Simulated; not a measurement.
## Be₂C (Fm-3m): r²SCAN against PBEsol and LDA

```xyz
3
Lattice="0.0000 2.1605 2.1605 2.1605 0.0000 2.1605 2.1605 2.1605 0.0000" Properties=species:S:1:pos:R:3 pbc="T T T"
Be    1.0802    1.0802    1.0802
Be    3.2407    3.2407    3.2407
C     0.0000    0.0000    0.0000
```

This cell (6.72 Å³ an atom) was relaxed by PAW under r²SCAN, and each functional gets its own cell relaxed so. Quantity: harmonic phonons by finite displacements (no LO-TO term; negative means unstable), on a 2×2×2 q mesh.

Runs: (1) r²SCAN, all-electron LAPW, scalar-relativistic; k mesh 8×8×8, fixed occupations, basis error target 0.5 meV/atom. (2) PBEsol, all-electron LAPW, scalar-relativistic; k mesh 8×8×8, fixed occupations, basis error target 1 meV/atom. (3) LDA, all-electron LAPW, scalar-relativistic; k mesh 8×8×8, fixed occupations, basis error target 0.5 meV/atom.

Under r²SCAN: highest mode = 983 cm⁻¹, lowest at L = 437 cm⁻¹, lowest at X = 401 cm⁻¹, lowest optical at Γ = 642 cm⁻¹, highest at Γ = 710 cm⁻¹.

Q: Which way does PBEsol move the volume, and by how much?

A: a = 4.311 Å, 6.68 Å³ an atom: 0.7 % smaller.

Q: What does PBEsol give for these quantities?

A: 

```
           quantity    r²SCAN    PBEsol     change
       highest mode  983 cm⁻¹  963 cm⁻¹       -2 %
        lowest at L  437 cm⁻¹  422 cm⁻¹       -3 %
        lowest at X  401 cm⁻¹  411 cm⁻¹       +2 %
lowest optical at Γ  642 cm⁻¹  653 cm⁻¹       +2 %
       highest at Γ  710 cm⁻¹  708 cm⁻¹  under 1 %
```

Q: Which way does LDA move the volume, and by how much?

A: a = 4.268 Å, 6.48 Å³ an atom: 3.6 % smaller.

Q: What does LDA give for these quantities?

A: 

```tsv
quantity	r²SCAN	LDA	change
highest mode	983 cm⁻¹	977 cm⁻¹	under 1 %
lowest at L	437 cm⁻¹	432 cm⁻¹	-1 %
lowest at X	401 cm⁻¹	427 cm⁻¹	+7 %
lowest optical at Γ	642 cm⁻¹	674 cm⁻¹	+5 %
highest at Γ	710 cm⁻¹	722 cm⁻¹	+2 %
```

Wall times, where recorded: PBEsol phonon run, 91 s on 2 threads of Intel Xeon Platinum 8259CL (Skylake/Cascade Lake); LDA phonon run, 93 s on 2 threads of Arm Neoverse V2; r2SCAN phonon run, 97 s on 2 threads of Intel Xeon Platinum 8488C (Sapphire Rapids). Launch command: `dft run input.yaml --threads 2 --pin off --max-ram 6144MiB --backend cpu --events-out ev --progress --plain --runs-dir out`. This isn't a like-for-like benchmark. The hosts were shared, so the times are rough. The program was a development build.
